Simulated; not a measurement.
SnS:

```
Sn S
1.0
     0.00000    2.90000    2.90000
     2.90000    0.00000    2.90000
     2.90000    2.90000    0.00000
Sn S
1 1
Direct
  0.50000 0.50000 0.50000
  0.00000 0.00000 0.00000
```

Measurements of this composition are mostly on another form, of space group No. 62.

```yaml
Program: an electronic-structure code
Task: relaxation of cell and atoms
Functional: revPBE
Potentials_or_basis: all-electron LAPW, scalar-relativistic
Basis_error_allowed: 0.001 eV/atom
k_mesh: 8 × 8 × 8
Occupations: fermi-dirac, width 0.05 eV
Spin: no spin polarisation
```

At the start: volume 24.39 Å³/atom.

Question: How do energy, volume and symmetry change on relaxing?

Answer: Over 5 steps the energy falls by 9.3 meV/atom and the volume is 25.57 Å³/atom (+4.9 %); space group Fm-3m (No. 225, to 0.05 Å).

Step by step:
```
step  energy change (eV)  largest force (eV/Å)  volume (Å³)
   1              0.0000                0.0000        48.78
   2             -0.0147                0.0000        52.29
   3             -0.0185                0.0000        51.23
   4             -0.0186                0.0000        51.15
   5             -0.0186                0.0000        51.15
```

Final structure:
```
CELL_PARAMETERS angstrom
0.00000 2.94617 2.94617
2.94617 0.00000 2.94617
2.94617 2.94617 0.00000
ATOMIC_POSITIONS crystal
Sn 0.50000 0.50000 0.50000
S 0.00000 0.00000 0.00000
```

Cost: the revPBE cell relaxation behind this (2 atoms in its input) took 17 s of wall time on one thread of Arm Neoverse V2, with a peak memory of 0.28 GiB. The command was `dft run input.yaml --threads 1 --pin off --max-ram 3072MiB --backend cpu --events-out ev --progress --plain --runs-dir out`. The host was shared, and the program was a development build.
